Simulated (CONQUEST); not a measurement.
**SnS2 (Berndtite-2T) under changes of volume**

One of the cells (22.432 Å³/atom); the others are scaled copies at fixed shape and fractional positions:

```
Sn S
1.0
     3.63900    0.00000    0.00000
     0.00000    5.86800    0.00000
     0.00000    0.00000    6.30293
Sn S
2 4
Direct
  0.00000 0.00000 0.00000
  0.50000 0.00000 0.50000
  0.00000 0.75000 0.33333
  0.50000 0.75000 0.83333
  0.00000 0.25000 0.66667
  0.50000 0.25000 0.16667
```

* Program: CONQUEST 1.3
* Functional: PBE
* Potentials or basis: PseudoDojo NC PBE, SZ, grid of 36 × 60 × 60 points
* k mesh: 7 × 5 × 4
* Occupations: fermi-dirac, width 0.05 eV
* Spin: no spin polarisation

```csv
volume (Å³/atom),energy over the lowest point (meV/atom),pressure (GPa),gap on the mesh (eV),largest force (eV/Å)
21.086,?,?,?,?
21.535,246.91,24.3,1.41,2.741
21.983,183.03,21.3,1.31,2.439
22.432,127.56,18.5,1.22,2.159
22.880,79.07,16.3,1.14,1.912
23.329,36.43,14.2,1.07,1.668
23.778,0.00,11.9,1.00,1.426
```

Question: What does the run at 21.086 Å³/atom give?

Answer: Energy over the lowest point 319.64 meV/atom; pressure 27.5 GPa; gap on the mesh 1.52 eV; largest force 3.048 eV/Å.

Worked out: A Birch-Murnaghan fit of order 3 (a polynomial in V^(-2/3)) to the other rows has no minimum within the range. It gives 319.76 meV/atom at 21.086 Å³/atom, against the run's 319.64, and -dE/dV = 27.8 GPa, against 27.5. A parabola through the other rows of the gap, of slope -5.31 eV per unit of ln V there, extrapolates to 1.52 eV, against the run's 1.52.

Energies are extrapolated to zero smearing.

Caveats: the atomic basis is small; spin-orbit coupling is left out, which moves the levels of the heavy elements; an odd mesh through Γ misses points on the zone boundary, where band edges often lie; this functional lacks dispersion, which binds the layers, so the pressure and a relaxed spacing across them are unreliable; the basis of atomic orbitals isn't converged, which shifts pressures, moduli and gaps; forces of over 1 eV/Å show positions far from the minimum, so gaps and moduli don't describe the material at rest.

Timing: 7 timed runs behind this (PBE equation of state) took 9.2 to 9.8 s of wall time each (median 9.6 s), on one thread of AMD EPYC 9R45 (Zen 5). Launch command: `Conquest`. The hosts were shared, so the times are rough.
